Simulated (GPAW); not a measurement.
CSO:

```
S O C
1.0
     3.29399    1.90179    2.02352
    -3.29399    1.90179    2.02352
     0.00000   -3.80357    2.02352
S O C
1 1 1
Direct
  0.54100 0.54100 0.54100
  0.99149 0.99149 0.99149
  0.79770 0.79770 0.79770
```

The cell comes from a database or a generator and needn't be the stable form of this composition.

Base run:

```yaml
Program: GPAW 26.7.0
Functional: PBEsol
Potentials_or_basis: PAW data sets generated in the run's folder for this functional
Cutoff: 800 eV
Basis: pw
k_mesh: 5 × 5 × 5
Occupations: fermi-dirac, width 0.05 eV
Spin: no spin polarisation
```

Its results: band gap on the k mesh 4.95 eV, indirect (least direct gap 5.07 eV); pressure -0.5 GPa; largest force 0.865 eV/Å.

Question: The run is repeated on the same cell with these changes: functional from PBEsol to r2SCAN; potentials or basis from PAW data sets generated in the run's folder for this functional to GPAW PAW data sets (gpaw-data 1.2.1). What comes out?

Answer: Band gap on the k mesh 5.41 eV, indirect (least direct gap 5.52 eV); pressure -1.7 GPa; largest force 1.412 eV/Å.

Caveats: the PAW data sets were made with another functional, which shifts forces and pressure a little (some runs).

A k mesh can miss the band edges.

Not every run made on this cell is shown here.

Wall-clock times with 3 atoms in the input: PBEsol band structure, 84 s; r2SCAN band structure, 3.9 min. They ran on one thread of AMD EPYC 7B13 (Zen 3). Each time covers all that its run computed. The hosts were shared with other jobs.
